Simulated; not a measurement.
# TaC (Fm-3m): notebook

Aim: see how the results for TaC move with the level of theory and the settings. Levels: PBE, BLYP+D4. Tasks: single point, relaxation of cell and atoms.

Program: an electronic-structure code. These are calculated values, not measurements. Logs are shortened: lines on timing, memory, paths and dates and some standing lists are left out, and cuts for length are marked.

**1. The crystal as given**

It takes space group Fm-3m (No. 225, cubic). The conventional cell has a = 4.446 Å, b = 4.446 Å, c = 4.446 Å, α = 90.00°, β = 90.00°, γ = 90.00°. Around Ta (site symmetry m-3m) lie 6 C at 2.22 Å. C (site symmetry m-3m) has 6 Ta at 2.22 Å as nearest neighbours.

**2. Single point, PBE**

Contents of input.yaml:

```yaml
crystal:
  lattice:
    - [0.0, 2.223, 2.223]
    - [2.223, 0.0, 2.223]
    - [2.223, 2.223, 0.0]
  atoms:
    - { symbol: Ta, position: [0.0, 0.0, 0.0] }
    - { symbol: C, position: [0.5, 0.5, 0.5] }
kpoints:
  mp_grid: { grid: [10, 10, 10] }
scf:
  occupations: { method: gaussian, width: 0.012 }
hamiltonian:
  xc: pbe
  pseudopotentials: { kind: all_electron, lapw: { basis_error: 0.001 } }
output:
  forces: true
  stress: true
  eigenvalues: true
```

Potentials or basis: all-electron LAPW, scalar-relativistic.

On the command line:

```sh
dft run input.yaml --threads 1 --pin off --max-ram 3072MiB --backend cpu --events-out ev --progress --plain --runs-dir out
```

Standard output:

```text
Warning: RAYON_NUM_THREADS=1 ignored (pool sized by the plan → 1); use --threads N
LAPW: plane waves up to 9.308 Å⁻¹, error target 1.0e-3 eV per atom; small_component_spin mean_spin; C in spheres of 0.912 Å, 6 of its electrons in bands, Dirac shells []; Ta in spheres of 1.311 Å, 43 of its electrons in bands, Dirac shells [] (how accurate: hamiltonian.pseudopotentials.lapw.basis_error, Limitations)
Engine: dft, x86_64-unknown-linux-gnu
Pseudopotentials: kind: all_electron
Pseudopotential: Ta, LAPW, valence charge 43, lapw/all_electron/scalar/gaussian/Ta, Koelling and Harmon's equation, gaussian nucleus
Pseudopotential: C, LAPW, valence charge 6, lapw/all_electron/scalar/gaussian/C, Koelling and Harmon's equation, gaussian nucleus
Functional definition: PBE
  parameter kappa = 0.804
  parameter beta = 0.06672455060314922
  exchange = pbe_x(kappa = kappa, mu = beta*pi^2/3)
  correlation = pbe_c(beta = beta)
Crystal: 2 atoms, lattice volume = 21.971 Å³
Basis set: ecut = 330.09130844712456 eV, 307 PW (Γ), exchange–correlation at level 2
Bands: 30, of which v1, the nominal top of the filled ones, is band 25 counted from 1 (24 counted from 0)
Symmetry: 48 space group operations
Space group: Fm-3m (ITA 225), of the structure as read, at distance tolerance 2.8e-5 Å
k-points: 47 of 1000
Non-local potential: Ta, projectors of the file, none
Non-local potential: C, projectors of the file, none
Initial density: superposition of atomic densities (chi_scale 0.1, normalization cell, long waves kept (reshape's long-wave potential 0.00 eV rms))
Initial wavefunctions: plane waves of lowest kinetic energy (no species holds an atomic orbital)
Functional: x = pbe(κ = 0.804, μ = 0.2195149727645171), c = pbe(β = 0.06672455060314922)
iter 1 solved again at ethr=1.12e-2 eV; its pass at ethr=1.00e-1 eV (dr2=5.51e0 eV) is discarded
SCF iter   1: F=—  HF=-425609.213346 eV  |F-HF|=—  |Δ(HF+E_count)|=         —  Δρ=1.39e-1  dr2=5.51e0  ethr=1.12e-2  ⟨swp⟩=2.0  Hψ=8511  notcnv=0
preconditioner: auto → none  [insulator: Δε(μ)=0.082 eV  Ē_g=23.365 eV  σ=0.012 eV  W_gap=0.84  n_scr=14 (ndim 8)  ℏωp=42.7 eV  f_vac=0.000  D(μ)=0.76/eV (n_scr^D=8)  ε∞_Penn≈4.3]
SCF iter   2: F=—  HF=-425608.008153 eV  |F-HF|=—  |Δ(HF+E_count)|=    1.21e0  Δρ=8.03e-2  dr2=1.65e0  ethr=1.12e-2  ⟨swp⟩=3.0  Hψ=4324  notcnv=0
iter 3 solved again at ethr=5.21e-5 eV; its pass at ethr=3.36e-3 eV (dr2=2.55e-2 eV) is discarded
SCF iter   3: F=—  HF=-425607.161602 eV  |F-HF|=—  |Δ(HF+E_count)|=   8.47e-1  Δρ=1.26e-2  dr2=2.56e-2  ethr=5.21e-5  ⟨swp⟩=2.1  Hψ=7510  notcnv=0
SCF iter   4: F=—  HF=-425607.158087 eV  |F-HF|=—  |Δ(HF+E_count)|=         —  Δρ=3.72e-3  dr2=1.68e-3  ethr=5.21e-5  ⟨swp⟩=2.0  Hψ=4360  notcnv=0
the basis was enlarged: its passes take 260.5 KiB over the memory plan, 1 of 1 planned eigensolver slots
SCF iter   5: F=—  HF=-425607.157182 eV  |F-HF|=—  |Δ(HF+E_count)|=   9.06e-4  Δρ=1.07e-3  dr2=2.41e-4  ethr=3.43e-6  ⟨swp⟩=2.0  Hψ=4107  notcnv=0
SCF iter   6: F=—  HF=-425607.156868 eV  |F-HF|=—  |Δ(HF+E_count)|=   3.13e-4  Δρ=6.62e-5  dr2=3.59e-7  ethr=4.91e-7  ⟨swp⟩=2.0  Hψ=4107  notcnv=0
SCF iter   7: F=—  HF=-425607.156865 eV  |F-HF|=—  |Δ(HF+E_count)|=   2.96e-6  Δρ=2.58e-5  dr2=8.44e-8  ethr=7.32e-10  ⟨swp⟩=3.0  Hψ=4320  notcnv=0
SCF iter   8: F=-425607.156866 eV  HF=-425607.156866 eV  |F-HF|=1.16e-10  |Δ(HF+E_count)|=   6.85e-8  Δρ=2.01e-6  dr2=4.40e-10  ethr=1.72e-10  ⟨swp⟩=3.0  Hψ=4235  notcnv=0
SCF 1 converged in 8 iterations: F = -425607.156866 eV  dr2 = 4.40e-10
SCF converged after 8 iterations
Free energy (F): -425607.156866 eV
Harris-Foulkes:  -425607.156866 eV  (|F-HF|=1.16e-10)
Internal energy: -425607.156763 eV  (E = F + TS)
E sigma→0 (E₀):  -425607.156814 eV
Entropy (-TS):   -0.000103 eV (-0.051 meV/atom)
Fermi energy:    25.216458 eV
--- Per-component energies (eV) ---
  E_band       = -4536.183696
  E_kinetic    = 474971.553003
  E_xc         = -8772.064599
  E_electrostatic = -891806.645167  (all electrons and nuclei)
  E_smearing   = -0.000103  (= −TS)
  E_closure    = 0.000000  (closes the sum)
  E_atoms      = -425587.002380  (free atoms, spherical and without spin; not in F)
  Σ components = -425607.156866   (vs F -425607.156866, Δ=0.00e0)
  Basis errors (estimates in eV, not in F): energy 3.5e-4 per atom: plane waves 3.2e-4 (1.8e-4 summed), levels above the bands 0.0e0, relativity 4.4e-8, radial functions 2.9e-5, core shells 2.1e-7; eigenvalues (radial functions only) 3.8e-6; not estimated: angular momenta, meshes, grids; target (lapw.basis_error) 1.0e-3; muffin-tin radii C 0.912 Å, Ta 1.311 Å
--- Forces (eV/Å), atoms counted from 1 ---
  atom   1  Ta    -0.00000000     0.00000000     0.00000000
  atom   2  C      0.00000000    -0.00000000    -0.00000000
  max |Σ_I F_I| component: 1.84e-30 eV/Å
--- Stress (GPa, compression-positive) ---
        6.520791       0.000000      -0.000000
        0.000000       6.520791       0.000000
       -0.000000       0.000000       6.520791
  P = ⅓ Tr σ = 6.5208 GPa (65.208 kbar)
--- Band table (eV; the first three rows and the last of 47) ---
  k-point 0: bands = ["-370.7523", "-370.7523", "-370.7523", "-240.5723", "-192.3084", "-192.3084", "-192.3084", "-192.3045", "-192.3045", "-43.4400", "-9.7096", "-9.7096", "-9.7096", "4.7781", "4.7793", "4.7793", "4.7793", "4.8276", "4.8276", "4.8276", "10.4510", "23.9573", "23.9573", "23.9573", "24.8025", "24.8025", "24.8025", "25.9679", "25.9679", "31.9072"]
  k-point 1: bands = ["-370.7523", "-370.7523", "-370.7523", "-240.5723", "-192.3084", "-192.3084", "-192.3084", "-192.3045", "-192.3045", "-43.4355", "-9.7838", "-9.7171", "-9.7171", "4.7778", "4.7809", "4.7824", "4.7824", "4.8242", "4.8242", "4.8277", "10.7330", "22.7491", "23.1929", "23.1929", "24.5055", "24.5055", "25.4411", "27.5895", "27.5895", "32.4335"]
  k-point 2: bands = ["-370.7523", "-370.7523", "-370.7523", "-240.5723", "-192.3084", "-192.3084", "-192.3084", "-192.3045", "-192.3045", "-43.4235", "-9.9735", "-9.7364", "-9.7364", "4.7740", "4.7879", "4.7901", "4.7901", "4.8157", "4.8157", "4.8281", "11.5245", "20.9563", "21.7712", "21.7712", "25.2138", "25.2138", "26.0154", "29.9090", "29.9090", "33.5192"]
  k-point 46: bands = ["-370.7523", "-370.7523", "-370.7523", "-240.5723", "-192.3084", "-192.3084", "-192.3084", "-192.3045", "-192.3045", "-43.3761", "-10.2266", "-10.1045", "-9.9753", "4.7935", "4.7958", "4.7970", "4.8024", "4.8063", "4.8065", "4.8126", "13.3473", "20.2591", "20.2870", "20.3476", "25.9722", "27.8178", "29.4585", "30.1743", "31.8518", "37.1467"]
```

Wall time 5.9 s (1 thread of Intel Xeon 6975P-C (Granite Rapids), shared host); peak memory 0.37 GiB.

Results:

| Property | Result |
| --- | --- |
| Free energy | -425607.1569 eV |
| Pressure | 6.5 GPa |
| Band gap on the k mesh | none (metal or under the smearing width) |

Spin-orbit coupling is left out, which matters for the levels of Ta.

**3. Single point, PBE**

input.yaml, as its differences from that of step 2:

```diff
@@ -11,3 +11,3 @@
 scf:
-  occupations: { method: gaussian, width: 0.012 }
+  occupations: { method: gaussian, width: 0.025 }
 hamiltonian:
```

Potentials or basis: all-electron LAPW, scalar-relativistic.

On the command line:

```sh
dft run input.yaml --threads 1 --pin off --max-ram 3072MiB --backend cpu --events-out ev --progress --plain --runs-dir out
```

Run time: 5.9 s. Hardware: 1 thread of Intel Xeon 6975P-C (Granite Rapids), shared host; peak memory 0.37 GiB.

Results (log left out):

```yaml
Free_energy: -425607.1570 eV
Pressure: 6.5 GPa
Band_gap_on_the_k_mesh: none (metal or under the smearing width)
```

Levels at points of the mesh, in eV from the Fermi level:
| k point | band 22 | band 23 | band 24 | band 25 | band 26 | band 27 | band 28 | band 29 |
| --- | --- | --- | --- | --- | --- | --- | --- | --- |
| (0.00, 0.00, 0.00) | -1.26 | -1.26 | -1.26 | -0.42 | -0.42 | -0.42 | 0.75 | 0.75 |
| (0.00, 0.00, -0.50) | -8.69 | -5.44 | -5.44 | 2.84 | 2.84 | 3.82 | 5.43 | 10.11 |
| (0.00, -0.50, -0.50) | -4.55 | -4.50 | -1.69 | -1.69 | 2.73 | 4.23 | 4.23 | 7.05 |

**4. Single point, PBE**

input.yaml, as its differences from that of step 3:

```diff
@@ -11,3 +11,3 @@
 scf:
-  occupations: { method: gaussian, width: 0.025 }
+  occupations: { method: gaussian, width: 0.013 }
 hamiltonian:
```

Potentials or basis: all-electron LAPW, scalar-relativistic.

On the command line:

```sh
dft run input.yaml --threads 1 --pin off --max-ram 3072MiB --backend cpu --events-out ev --progress --plain --runs-dir out
```

Standard output:

```text
Warning: RAYON_NUM_THREADS=1 ignored (pool sized by the plan → 1); use --threads N
LAPW: plane waves up to 9.308 Å⁻¹, error target 1.0e-3 eV per atom; small_component_spin mean_spin; C in spheres of 0.912 Å, 6 of its electrons in bands, Dirac shells []; Ta in spheres of 1.311 Å, 43 of its electrons in bands, Dirac shells [] (how accurate: hamiltonian.pseudopotentials.lapw.basis_error, Limitations)
[... 9 set-up lines as earlier in the session ...]
Crystal: 2 atoms, lattice volume = 21.971 Å³
Basis set: ecut = 330.09130844712456 eV, 307 PW (Γ), exchange–correlation at level 2
Bands: 30, of which v1, the nominal top of the filled ones, is band 25 counted from 1 (24 counted from 0)
[... 2 set-up lines as earlier in the session ...]
k-points: 47 of 1000
[... 27 lines left out ...]
  E_kinetic    = 474971.553004
  E_xc         = -8772.064599
  E_electrostatic = -891806.645168  (all electrons and nuclei)
  E_smearing   = -0.000112  (= −TS)
  E_closure    = 0.000000  (closes the sum)
  E_atoms      = -425587.002380  (free atoms, spherical and without spin; not in F)
  Σ components = -425607.156874   (vs F -425607.156874, Δ=0.00e0)
  Basis errors (estimates in eV, not in F): energy 3.5e-4 per atom: plane waves 3.2e-4 (1.8e-4 summed), levels above the bands 0.0e0, relativity 4.4e-8, radial functions 2.9e-5, core shells 2.1e-7; eigenvalues (radial functions only) 3.8e-6; not estimated: angular momenta, meshes, grids; target (lapw.basis_error) 1.0e-3; muffin-tin radii C 0.912 Å, Ta 1.311 Å
--- Forces (eV/Å), atoms counted from 1 ---
  atom   1  Ta     0.00000000     0.00000000    -0.00000000
  atom   2  C      0.00000000     0.00000000    -0.00000000
  max |Σ_I F_I| component: 2.99e-30 eV/Å
--- Stress (GPa, compression-positive) ---
        6.520791       0.000000      -0.000000
        0.000000       6.520791       0.000000
       -0.000000       0.000000       6.520791
  P = ⅓ Tr σ = 6.5208 GPa (65.208 kbar)
--- Band table (eV; the first three rows and the last of 47) ---
  k-point 0: bands = ["-370.7523", "-370.7523", "-370.7523", "-240.5723", "-192.3084", "-192.3084", "-192.3084", "-192.3045", "-192.3045", "-43.4400", "-9.7096", "-9.7096", "-9.7096", "4.7781", "4.7793", "4.7793", "4.7793", "4.8276", "4.8276", "4.8276", "10.4510", "23.9573", "23.9573", "23.9573", "24.8025", "24.8025", "24.8025", "25.9679", "25.9679", "31.9072"]
  k-point 1: bands = ["-370.7523", "-370.7523", "-370.7523", "-240.5723", "-192.3084", "-192.3084", "-192.3084", "-192.3045", "-192.3045", "-43.4355", "-9.7838", "-9.7171", "-9.7171", "4.7778", "4.7809", "4.7824", "4.7824", "4.8242", "4.8242", "4.8277", "10.7330", "22.7491", "23.1929", "23.1929", "24.5055", "24.5055", "25.4411", "27.5895", "27.5895", "32.4335"]
  k-point 2: bands = ["-370.7523", "-370.7523", "-370.7523", "-240.5723", "-192.3084", "-192.3084", "-192.3084", "-192.3045", "-192.3045", "-43.4235", "-9.9735", "-9.7364", "-9.7364", "4.7740", "4.7879", "4.7901", "4.7901", "4.8157", "4.8157", "4.8281", "11.5245", "20.9563", "21.7712", "21.7712", "25.2138", "25.2138", "26.0154", "29.9090", "29.9090", "33.5192"]
  k-point 46: bands = ["-370.7523", "-370.7523", "-370.7523", "-240.5723", "-192.3084", "-192.3084", "-192.3084", "-192.3045", "-192.3045", "-43.3761", "-10.2266", "-10.1045", "-9.9753", "4.7935", "4.7958", "4.7970", "4.8024", "4.8063", "4.8065", "4.8126", "13.3473", "20.2591", "20.2870", "20.3476", "25.9722", "27.8178", "29.4585", "30.1743", "31.8518", "37.1467"]
```

Wall time 5.9 s (1 thread of Intel Xeon 6975P-C (Granite Rapids), shared host); peak memory 0.37 GiB.

Results:

```
Free energy            : -425607.1569 eV
Pressure               : 6.5 GPa
Band gap on the k mesh : none (metal or under the smearing width)
```

Levels at points of the mesh, in eV from the Fermi level:
```tsv
k point	band 23	band 24	band 25	band 26	band 27	band 28
(0.00, 0.00, 0.00)	-1.26	-1.26	-0.41	-0.41	-0.41	0.75
(0.00, 0.00, -0.50)	-5.44	-5.44	2.84	2.84	3.82	5.44
(0.00, -0.50, -0.50)	-4.50	-1.69	-1.69	2.73	4.23	4.23
```

(Continued in part 2 of 2.)
